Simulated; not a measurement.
Crystal: InTe.

```
Te In
1.0
     0.00000    3.08000    3.08000
     3.08000    0.00000    3.08000
     3.08000    3.08000    0.00000
Te In
1 1
Direct
  0.50000 0.50000 0.50000
  0.00000 0.00000 0.00000
```

Base run:

| Item | Value |
| --- | --- |
| Program | unnamed code |
| Functional | BLYP |
| Potentials or basis | built-in PAW |
| Cutoff | 420 eV (not typed: the program's choice for these potentials) |
| k mesh | 8 × 8 × 8 |
| Occupations | fermi-dirac, width 0.05 eV |
| Spin | no spin polarisation |

Its results: band gap on the k mesh none (metal or under the smearing width); pressure 7.0 GPa.

Question: After a change of settings the same cell gave: band gap on the k mesh none (metal or under the smearing width); pressure 1.9 GPa. Which change was it?
A. functional from BLYP to HSE03; k mesh from 8 × 8 × 8 to 4 × 4 × 4
B. functional from BLYP to r2SCAN; cutoff from 420 eV (not typed: the program's choice for these potentials) to 500 eV (not typed: the program's choice for these potentials)
C. functional from BLYP to revPBE
D. functional from BLYP to RPBE

Answer: B.

Caveats: spin-orbit coupling is left out, which moves the levels of the heavy elements; the PAW data sets come from PBE, with cores solved anew for the run's functional, which leaves a small shift of forces and pressure.

Runs at the PBE level aren't shown here.

Wall times with 2 atoms in the input: RPBE band structure, 1.5 s; revPBE band structure, 1.6 s; BLYP band structure, 1.6 s; r2SCAN band structure, 4.1 s; HSE03 band structure, 88 s. They ran on 2 threads of AMD EPYC 9R14 (Zen 4) or Intel Xeon 6975P-C (Granite Rapids). This isn't a like-for-like benchmark. The hosts were shared, so the times are rough. The program was a development build.
